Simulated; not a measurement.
**Relativistic treatment of LaS**

```yaml
crystal:
  lattice:
    - [0.00000, 2.92100, 2.92100]
    - [2.92100, 0.00000, 2.92100]
    - [2.92100, 2.92100, 0.00000]
  atoms:
    - { symbol: La, position: [0.00000, 0.00000, 0.00000] }
    - { symbol: S, position: [0.50000, 0.50000, 0.50000] }
```

Atoms are numbered in the order listed.

The cell is COD entry 9008660, as deposited and not checked against the literature; nothing was relaxed. It is an old determination, and later ones may differ.

One fixed cell is solved with PBE by all-electron LAPW under different relativistic treatments. Pressure is positive in compression.

The runs use a Γ-centred 9×9×9 k mesh, Fermi–Dirac smearing of 0.03 eV, basis error target 0.5 meV/atom, no spin polarisation.

```csv
setting,P (GPa)
scalar-relativistic,1.74
non-relativistic,?
with spin–orbit coupling,1.72
"scalar-relativistic, point nuclei",1.74
```

Give the missing entry: row "non-relativistic", column "P (GPa)".

4.19.

Run times: 4 timed runs behind this (inputs of 2 atoms) took 7.8 to 89 s of wall time each, on one thread of Arm Neoverse V1 (where recorded). Some hosts were shared, and the program was a development build.
